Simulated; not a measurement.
What DFT gives for SbI3

```
Sb I
1.0
     3.71325    6.43154    0.00000
    -3.71325    6.43154    0.00000
     0.00000   -4.28769    6.91684
Sb I
2 6
Direct
  0.18200 0.18200 0.54600
  0.81800 0.81800 0.45400
  0.42200 0.07850 0.24150
  0.74100 0.42200 0.24150
  0.07850 0.74100 0.24150
  0.57800 0.92150 0.75850
  0.25900 0.57800 0.75850
  0.92150 0.25900 0.75850
```

Method: PBE, no spin polarisation; PAW, plane waves to 420 eV, 4×4×4 Γ-centred mesh, fermi-dirac occupations (width 0.1 eV), atoms fixed.

- Formation energy: -0.33 eV an atom against the elements' usual phases (free molecules for gases, crystals otherwise, with no correction for O₂ or N₂), so it is bound against them; other compounds may still compete. Relaxing would lower it.
- Band edges: Within 0.7 eV of the edges, the states project mainly on I p (91 %) below the gap and on Sb p (57 %) and I p (35 %) above it.
- Forces: The largest is on Sb2 (and as large on other atoms): 0.50 eV/Å, components (0.00, 0.00, 0.50). It makes 121° with the line to a nearest neighbour, I4 at 2.85 Å.
- Stress: The pressure is 1.8 GPa (compression positive), so with the atoms held at these fractions the cell would first expand.
- Electronic structure: The gap is 2.10 eV, indirect (the least direct gap found is 2.12 eV). A semilocal functional usually gives too small a gap.

Origin: a database entry at a rescaled volume. Caveats: no spin-orbit coupling, which can shift this gap by tenths of an eV.

Timing: the run behind this (8 atoms in its input) needed 1.8 min (wall time) on one thread (processor not recorded). The program was a development build.
